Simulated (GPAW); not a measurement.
Crystal: Ru.

```xyz
2
Lattice="2.7058 0.0000 0.0000 -1.3529 2.3433 0.0000 0.0000 0.0000 4.2819" Properties=species:S:1:pos:R:3 pbc="T T T"
Ru    1.3529    0.7811    3.2114
Ru    0.0000    1.5622    1.0705
```

```yaml
Program: GPAW 26.7.0
Task: relaxation of cell and atoms
Functional: PBEsol
Dispersion: D4
Potentials_or_basis: PAW data sets generated in the run's folder for this functional
Cutoff: 600 eV
Basis: pw
k_mesh: 8 × 8 × 5
Occupations: fermi-dirac, width 0.05 eV
Spin: no spin polarisation
```

At the start: pressure -10.8 GPa; volume 13.57 Å³/atom.

**Question.** How do energy, volume and symmetry change on relaxing?

**Answer.** Over 4 steps the energy falls by 14.3 meV/atom and the volume is 13.14 Å³/atom (-3.2 %); space group P6_3/mmc (No. 194, to 0.05 Å).

Step by step:
| step | energy change (eV) | largest force (eV/Å) | pressure (GPa) | volume (Å³) |
| --- | --- | --- | --- | --- |
| 1 | 0.0000 | 0.0000 | -10.75 | 27.15 |
| 2 | -0.0243 | 0.0000 | -4.53 | 26.62 |
| 3 | -0.0285 | 0.0000 | 0.22 | 26.26 |
| 4 | -0.0286 | 0.0000 | 0.00 | 26.28 |

Final structure:
```
Ru
1.0
     2.67748    0.00000    0.00000
    -1.33874    2.31876    0.00000
     0.00000    0.00000    4.23252
Ru
2
Direct
  0.66667 0.33333 0.75000
  0.33333 0.66667 0.25000
```

Caveat: the real-space grid changes only in steps as the cell moves; pairwise dispersion overbinds metals, which lowers pressure and volume.

Time and hardware: the PBEsol+D4 cell relaxation behind this (2 atoms in its input) took 66 s of wall time on one thread of Arm Neoverse V1. The host was shared with other jobs.
